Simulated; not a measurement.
# Na3Bi (P6_3/mmc): equation of state with a fit from a Python script

Where is the equilibrium volume of Na3Bi (P6_3/mmc), and how stiff is it? Aim: an equation of state with a fit, for Na3Bi (P6_3/mmc), run from a script.

The COD entry's cell or inner coordinates are ideal or old and differ from later refinements, so a difference from it is no clean test against experiment.

Program: an electronic-structure code, driven from Python. Level of theory: DFT PBEsol, plane waves, PAW. These are calculated values, not measurements.

## 1. Starting point

Symmetry: P6_3/mmc, No. 194, hexagonal system. The conventional cell has a = 5.448 Å, b = 5.448 Å, c = 9.655 Å, α = 90.00°, β = 90.00°, γ = 120.00°. Around Na (site symmetry -6m2) lie 3 Bi at 3.15 Å and 6 Na at 3.53 Å. Na (site symmetry 3m) is surrounded by 4 Bi at 3.22 to 3.53 Å and 7 Na at 3.22 to 3.53 Å. Bi (site symmetry -6m2) has 11 Na at 3.15 to 3.53 Å as nearest neighbours.

No structure file is read: the coordinates are typed or built in the script.

## 2. The code

Contents of eos_na3bi.py:

```python
"""Energy against volume for Na3Bi, with a fit."""

import dft
import numpy as np

FUNCTIONAL = "pbesol"
FILLING = "cold"
SMEARING_WIDTH = 0.1
ECUT = 500
KMESH = (6, 6, 3)

VECTORS = np.array([
    [5.448, 0.0, 0.0],
    [-2.724, 4.7181064, 0.0],
    [0.0, 0.0, 9.655],
])
SITES = [
    ("Na", (0.0, 0.0, 0.25)),
    ("Na", (0.0, 0.0, 0.75)),
    ("Na", (1 / 3, 2 / 3, 0.583)),
    ("Na", (2 / 3, 1 / 3, 0.083)),
    ("Na", (1 / 3, 2 / 3, 0.917)),
    ("Na", (2 / 3, 1 / 3, 0.417)),
    ("Bi", (1 / 3, 2 / 3, 0.25)),
    ("Bi", (2 / 3, 1 / 3, 0.75)),
]


def build(cell):
    crystal = dft.Crystal(lattice=dft.Lattice.of(cell))
    for symbol, position in SITES:
        crystal = crystal.atom(symbol, position)
    return crystal


def main() -> None:
    # scale the volume, keep shape and fractions
    volumes, energies, pressures = [], [], []
    for scale in np.linspace(0.95, 1.07, 5):
        cell = VECTORS * scale ** (1 / 3)
        base = (
            build(cell).calculation()
            .functional(FUNCTIONAL)
            .occupations(FILLING, width=SMEARING_WIDTH)
            .basis(ECUT)
            .kpoints(*KMESH)
            .stress()
        )
        rep = base.run(threads=1, backend="cpu").report
        volumes.append(abs(np.linalg.det(cell)) / len(SITES))
        energies.append(rep["free_energy_ev"] / len(SITES))
        pressures.append(np.trace(rep["stress_gpa"]) / 3)
        print(f"V = {volumes[-1]:8.4f} A^3/atom  F = {energies[-1]:.5f} eV/atom  P = {pressures[-1]:8.3f} GPa")

    # third-order Birch-Murnaghan: a cubic in V^(-2/3)
    x = np.array(volumes) ** (-2 / 3)
    poly = np.polynomial.Polynomial.fit(x, energies, 3).convert()
    roots = poly.deriv().roots()
    x0 = min((r.real for r in roots if abs(r.imag) < 1e-9 and poly.deriv(2)(r.real) > 0), key=lambda r: abs(r - x.mean()))
    v0 = x0 ** -1.5
    b0 = 4 / 9 * poly.deriv(2)(x0) * v0 ** (-7 / 3) * 160.21766
    b1 = 4 + 2 / 3 * x0 * poly.deriv(3)(x0) / poly.deriv(2)(x0)
    print(f"V0 = {v0:.4f} A^3/atom, B0 = {b0:.1f} GPa, dB/dP = {b1:.2f}")


if __name__ == "__main__":
    main()
```

## 3. What the engine is handed

The engine receives this input (first run):

```yaml
crystal:
  lattice:
    - [5.355643174934011, 0.0, 0.0]
    - [-2.6778215874670055, 4.638123043276886, 0.0]
    - [0.0, 0.0, 9.491324312405997]
  atoms:
    - { symbol: Na, position: [0.0, 0.0, 0.25] }
    - { symbol: Na, position: [0.0, 0.0, 0.75] }
    - { symbol: Na, position: [0.3333333333333333, 0.6666666666666666, 0.583] }
    - { symbol: Na, position: [0.6666666666666666, 0.3333333333333333, 0.083] }
    - { symbol: Na, position: [0.3333333333333333, 0.6666666666666666, 0.917] }
    - { symbol: Na, position: [0.6666666666666666, 0.3333333333333333, 0.417] }
    - { symbol: Bi, position: [0.3333333333333333, 0.6666666666666666, 0.25] }
    - { symbol: Bi, position: [0.6666666666666666, 0.3333333333333333, 0.75] }
basis:
  ecutwfc: 500.0
kpoints:
  mp_grid:
    grid: [6, 6, 3]
hamiltonian:
  xc: pbesol
scf:
  occupations:
    method: cold
    width: 0.1
output:
  stress: true
```

## 4. Running it

The run is started by

```sh
> python eos_na3bi.py
```

Standard output:

```text
V =  29.4707 A^3/atom  F = -4167.78614 eV/atom  P =    0.721 GPa
V =  30.4014 A^3/atom  F = -4167.78847 eV/atom  P =    0.099 GPa
V =  31.3320 A^3/atom  F = -4167.78746 eV/atom  P =   -0.433 GPa
V =  32.2627 A^3/atom  F = -4167.78359 eV/atom  P =   -0.887 GPa
V =  33.1933 A^3/atom  F = -4167.77728 eV/atom  P =   -1.276 GPa
V0 = 30.5635 A^3/atom, B0 = 18.3 GPa, dB/dP = 4.15
```

It took 82 s on 1 thread of Arm Neoverse N1, shared host; peak memory 0.63 GiB.

## 5. Inputs of later runs

The engine's inputs for some of the other runs:

Run 2, against run 1:

```diff
@@ -3,3 +3,3 @@
-    - [5.355643174934011, 0.0, 0.0]
-    - [-2.6778215874670055, 4.638123043276886, 0.0]
-    - [0.0, 0.0, 9.491324312405997]
+    - [5.411435139890256, 0.0, 0.0]
+    - [-2.705717569945128, 4.686440302257913, 0.0]
+    - [0.0, 0.0, 9.590199389801839]
```

Run 3, against run 1:

```diff
@@ -3,3 +3,3 @@
-    - [5.355643174934011, 0.0, 0.0]
-    - [-2.6778215874670055, 4.638123043276886, 0.0]
-    - [0.0, 0.0, 9.491324312405997]
+    - [5.466099800737302, 0.0, 0.0]
+    - [-2.733049900368651, 4.733781287242546, 0.0]
+    - [0.0, 0.0, 9.68707664759887]
```

Run 5, against run 1:

```diff
@@ -3,3 +3,3 @@
-    - [5.355643174934011, 0.0, 0.0]
-    - [-2.6778215874670055, 4.638123043276886, 0.0]
-    - [0.0, 0.0, 9.491324312405997]
+    - [5.572264095401171, 0.0, 0.0]
+    - [-2.7861320477005855, 4.825722263399866, 0.0]
+    - [0.0, 0.0, 9.875222070686178]
```

## 6. Run by run

One row for each of the 5 runs:

```
run  volume (Å³/atom)  energy from run 2 (meV/atom)  pressure (GPa)  SCF cycles  CPU time (s)
  1            29.471                          2.33            0.72           5            15
  2            30.401                          0.00            0.10           5            15
  3            31.332                          1.01           -0.43           5            15
  4            32.263                          4.88           -0.89           5            16
  5            33.193                         11.19           -1.28           6            19
```

Energies are free energies F = E - TS of the smeared occupations. 

## 7. What came out

```
                      quantity           value
                 runs compared               5
               range of energy  11.19 meV/atom
lowest point, volume (Å³/atom)          30.401
      equilibrium volume (fit)   30.56 Å³/atom
            bulk modulus (fit)          18 GPa
```

A third-order Birch-Murnaghan fit through the 5 points has its minimum at 30.56 Å³ an atom, 1.5 % below the typed cell, with a bulk modulus of 18 GPa and dB/dP = 4.1. From that minimum the energy rises by 2.4 meV an atom on the compressed side and 11.2 meV on the expanded side. Shape and fractional positions are held along the curve, so the bulk modulus is an upper value where they are free to relax. Cold and Methfessel-Paxton smearing aren't meant for a gap as narrow as their width. Of the deposited cell: the entry's cell lengths or inner coordinates differ somewhat from later room-temperature determinations. Pressure is positive in compression. Spin-orbit coupling, which matters for elements this heavy, is left out.
